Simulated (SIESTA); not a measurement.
## AgSbO3 under changes of volume

One of the cells (13.764 Å³/atom); the others are scaled copies at fixed shape and fractional positions:

```
CELL_PARAMETERS angstrom
2.67111 1.54216 5.56880
-2.67111 1.54216 5.56880
0.00000 -3.08433 5.56880
ATOMIC_POSITIONS crystal
Sb 0.83714 0.83714 0.83714
Sb 0.16286 0.16286 0.16286
Ag 0.63877 0.63877 0.63877
Ag 0.36123 0.36123 0.36123
O 0.95583 0.18505 0.56017
O 0.81495 0.43983 0.04417
O 0.43983 0.04417 0.81495
O 0.56017 0.95583 0.18505
O 0.18505 0.56017 0.95583
O 0.04417 0.81495 0.43983
```

The cell is a database's computed one.

* Program: SIESTA 5.4.2
* Functional: PBEsol
* Potentials or basis: PseudoDojo 0.4 standard (PBEsol files)
* Basis: DZP (energy shift 0.003 Ry; two zetas on semicore shells)
* Grid cutoff: 800 Ry
* Energy shift: 0.003 Ry
* k mesh: 4 × 4 × 4
* Occupations: fermi-dirac, width 0.05 eV
* Spin: no spin polarisation

| volume (Å³/atom) | energy over the lowest point (meV/atom) | pressure (GPa) | largest force (eV/Å) |
| --- | --- | --- | --- |
| 12.938 | ? | ? | ? |
| 13.213 | 46.61 | 13.9 | 1.671 |
| 13.488 | 26.21 | 10.0 | 1.407 |
| 13.764 | 12.09 | 6.6 | 1.165 |
| 14.039 | 3.55 | 3.5 | 0.945 |
| 14.314 | 0.00 | 0.7 | 0.742 |
| 14.590 | 0.97 | -1.8 | 0.552 |

Problem. What does the run at 12.938 Å³/atom give?

Solution. Energy over the lowest point 74.10 meV/atom; pressure 18.2 GPa; largest force 1.956 eV/Å.

Worked out: A Birch-Murnaghan fit of order 3 (a polynomial in V^(-2/3)) to the other rows has its minimum at 14.39 Å³/atom with B0 = V·E''(V) = 132 GPa and B' = 4.8 at fixed shape and positions, which overstates the stiffness. It gives 73.97 meV/atom at 12.938 Å³/atom, against the run's 74.10, and -dE/dV = 18.1 GPa, against 18.2.

Energies are extrapolated to zero smearing.

Caveats: short orbitals over semicore shells can move pressures by several GPa; the basis of atomic orbitals isn't converged, which shifts pressures, moduli and gaps; forces of over 1 eV/Å show positions far from the minimum, so gaps and moduli don't describe the material at rest (some runs).

Timing: 7 timed runs behind this (PBEsol single point; inputs of 10 atoms) took 2.5 to 2.9 min of wall time each (median 2.7 min), on one thread of Arm Neoverse V2. Launch command of the longest: `siesta < AgSbO3.fdf > AgSbO3.out 2>&1`. The hosts were shared with other jobs.
